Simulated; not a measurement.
## Polymorphs of Bi

The calculation used DFT PBE, scalar-relativistic, plane waves, PAW. All cells share a 420 eV cutoff and Γ-centred k meshes spaced at most 0.3 Å⁻¹ (0.19 for metals, 2π included).

Temperature and zero-point effects are left out. Only the structures computed here compete, so a lower one can exist. The k mesh leaves about 4 meV/atom of noise in metals. Spin–orbit coupling is left out. No run is spin-polarised.

| # | started from | space group | atoms | V (Å³/atom) | ΔE (meV/atom) | gap on mesh (eV) |
| --- | --- | --- | --- | --- | --- | --- |
| 1 | grey arsenic (A7) type | R-3m (No. 166) | 2 | 37.1 | 0 | 0.00 |
| 2 | beta-tin type | I4_1/amd (No. 141) | 2 | 34.0 | 41 | 0.00 |
| 3 | simple cubic type | Pm-3m (No. 221) | 1 | 35.2 | 42 | 0.00 |
| 4 | database cell | Pmmn (No. 59) | 4 | 35.3 | 43 | 0.00 |
| 5 | database cell | C2/m (No. 12) | 2 | 34.1 | 45 | 0.00 |
| 6 | black phosphorus type | Cmce (No. 64) | 4 | 36.4 | 50 | 0.00 |
| 7 | a random cell | P2_1/m (No. 11) | 4 | 36.4 | 51 | 0.00 |
| 8 | sites of a reported Ga cell | Cmcm (No. 63) | 2 | 35.1 | 64 | 0.00 |
| 9 | simple hexagonal type | P6/mmm (No. 191) | 1 | 33.7 | 67 | 0.00 |
| 10 | lonsdaleite type | P6_3/mmc (No. 194) | 4 | 46.2 | 77 | 0.21 |
| 11 | database cell | Cmce (No. 64) | 8 | 32.8 | 78 | 0.00 |
| 12 | a random cell | C2/m (No. 12) | 5 | 35.5 | 80 | 0.00 |
| 13 | sites of a reported C cell | P6_3/mmc (No. 194) | 8 | 44.5 | 85 | 0.00 |
| 14 | a random cell | I4/mmm (No. 139) | 5 | 33.7 | 105 | 0.00 |
| 15 | database cell | P6_3/mmc (No. 194) | 2 | 35.1 | 112 | 0.00 |
| 16 | database cell | Im-3m (No. 229) | 1 | 31.6 | 129 | 0.00 |
| 17 | hcp type | P6_3/mmc (No. 194) | 2 | 31.7 | 143 | 0.00 |
| 18 | omega type | P6/mmm (No. 191) | 3 | 32.0 | 146 | 0.00 |
| 19 | samarium (9R) type | R-3m (No. 166) | 3 | 31.7 | 149 | 0.00 |
| 20 | dhcp type | P6_3/mmc (No. 194) | 4 | 31.7 | 157 | 0.00 |
| 21 | indium (bct) type | I4/mmm (No. 139) | 1 | 32.0 | 179 | 0.00 |
| 22 | fcc type | Fm-3m (No. 225) | 1 | 31.8 | 183 | 0.00 |
| 23 | diamond type | Fd-3m (No. 227) | 2 | 48.4 | 193 | 0.00 |

4 further structures lie higher and aren't listed.

The lowest structure: Space group R-3m (No. 166), trigonal, a = 4.576 Å, c = 12.263 Å. Bi has 3 Bi at 3.11 Å and 3 Bi at 3.61 Å.

```
Bi
1.0
     2.28804    1.32100    4.08754
    -2.28804    1.32100    4.08754
     0.00000   -2.64200    4.08754
Bi
2
Direct
  0.26679 0.26679 0.26679
  0.73321 0.73321 0.73321
```

The second: Space group I4_1/amd (No. 141), tetragonal, a = 6.368 Å, c = 3.357 Å. Around Bi lie 6 Bi at 3.29–3.36 Å.

Question: Which structure would take over first under pressure, if all were incompressible?

Answer: Number 2, I4_1/amd (No. 141), has the least ΔE/ΔV: 41 meV/atom over 37.06 − 34.04 Å³/atom, about 2.2 GPa. This crude estimate ignores compression.

Timing: 48 of the runs behind this (PBE cell relaxation) took 7 s to 29 min of wall time each (median 1.8 min), on 1 to 4 threads of Arm Neoverse V1 or Arm Neoverse V2 (where recorded). Some hosts were shared, and the program was a development build.
